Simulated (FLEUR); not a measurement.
# SiRu: equation of state with PBEsol

Crystal: SiRu.

```
Ru Si
1.0
     2.91612    0.00000    0.00000
     0.00000    2.91612    0.00000
     0.00000    0.00000    2.91612
Ru Si
1 1
Direct
  0.00000 0.00000 0.00000
  0.50000 0.50000 0.50000
```

The cell comes from a database or a generator and needn't be the stable form of this composition.

* Program: FLEUR MaX-R8.1 (later development tree)
* Task: equation of state
* Functional: PBEsol
* Potentials or basis: all-electron
* Basis: FLAPW
* Kmax: 5.33 1/bohr
* k mesh: 9 × 9 × 9
* Occupations: fermi-dirac, width 0.05 eV
* Spin: no spin polarisation
* Gmax: 16.5 1/bohr
* Muffin-tin radii: Ru 2.45, Si 1.84 bohr
* lmax: Ru 10, Si 8
* lnonsphr: Ru 10, Si 8
* Local orbitals a species: Ru 5, Si 4

| Quantity | Value |
| --- | --- |
| Equilibrium volume | 12.34 Å³/atom |
| Bulk modulus | 279 GPa |
| Pressure derivative of the bulk modulus | 4.4 |

Energy against volume, from the lowest point:
```
volume (Å³/atom)  energy (meV/atom)
          11.655              35.91
          11.903              13.84
          12.151               2.21
          12.399               0.00
          12.647               6.25
          12.895              20.09
          13.143              40.70
```
